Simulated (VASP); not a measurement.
Crystal: TlCl.

```xyz
2
Lattice="3.8340 0.0000 0.0000 0.0000 3.8340 0.0000 0.0000 0.0000 3.8340" Properties=species:S:1:pos:R:3 pbc="T T T"
Tl    0.0000    0.0000    0.0000
Cl    1.9170    1.9170    1.9170
```

Base run:

```yaml
Program: VASP 6.6.1
Functional: LDA
Potentials_or_basis: VASP PAW LDA potentials, release 64 (Tl_d, Cl)
Cutoff: 520 eV
k_mesh: 6 × 6 × 6
Occupations: gaussian, width 0.02 eV
Spin: spin-orbit coupling, no magnetisation
```

Its results: pressure -3.3 GPa.

Problem. The run is repeated on the same cell with these changes: functional from LDA to PBE; potentials or basis from VASP PAW LDA potentials, release 64 (Tl_d, Cl) to VASP PAW PBE potentials, release 64 (Tl_d, Cl). What comes out?

Solution. Pressure 1.1 GPa.

Run times: of two timed runs behind this (inputs of 2 atoms), the shorter took 83 s of wall time and the longer 98 s, on 2 MPI ranks of Intel Xeon Platinum 8375C (Ice Lake). The hosts were shared with other jobs.
